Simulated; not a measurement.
## Structures of In2Se3: which is lowest?

Plane-wave DFT with scalar-relativistic PAW potentials, cutoff 420 eV, Γ-centred meshes chosen by cell and gap, Gaussian smearing with energies taken to zero width. Every cell was relaxed (cell and atoms) in a run of its own, within the symmetry of its start. Functional: PBE+D3(BJ).

Relaxed structures (starts from databases or built by putting these elements on another compound's sites):
A. R3m, 5 atoms in the computed cell, a = 4.044 Å, c = 28.857 Å; sites (symmetry × multiplicity) In 3m × 3 + 3m × 3, Se 3m × 3 + 3m × 3 + 3m × 3; start: database
B. C2/m, 5 atoms in the computed cell, a = 6.870 Å, b = 3.967 Å, c = 9.385 Å, β = 90.1°; sites (symmetry × multiplicity) In m × 4, Se 2/m × 2 + m × 4; start: database
C. R-3m, 5 atoms in the computed cell, a = 4.017 Å, c = 26.072 Å; sites (symmetry × multiplicity) In 3m × 6, Se -3m × 3 + 3m × 6; start: database

Question: Rank them by energy. Could pressure change the order?

Answer:
| structure | group | E − E(lowest) (meV/atom) | V (Å³/atom) | gap on mesh (eV) |
| --- | --- | --- | --- | --- |
| B | C2/m | 0.0 | 25.58 | 0.00 |
| A | R3m | 281 | 27.25 | 0.00 |
| C | R-3m | 439 | 24.29 | 0.00 |

B is lowest, 281 meV/atom under A. C is denser by 1.29 Å³/atom, so pressure favours it: ΔE/ΔV, with ΔE in eV and 1 eV/Å³ = 160.2 GPa, gives about 54 GPa for equal enthalpy if both cells were rigid; at such pressures compression changes ΔV much, so this is a scale only. Other structures may lie lower than all of these, and vibrations aren't counted.

Time and hardware: 3 timed runs behind this (PBE+D3(BJ) cell relaxation; inputs of 5 atoms) needed 1.7 to 7.9 min of wall time each, on 1 to 2 threads of various Arm Neoverse and Intel Xeon processors. Launch command of the longest: `dft run input.yaml --threads 1 --pin off --max-ram 2560MiB --backend cpu --events-out ev --progress --plain --runs-dir out`. The hosts were shared with other jobs. The program was a development build.
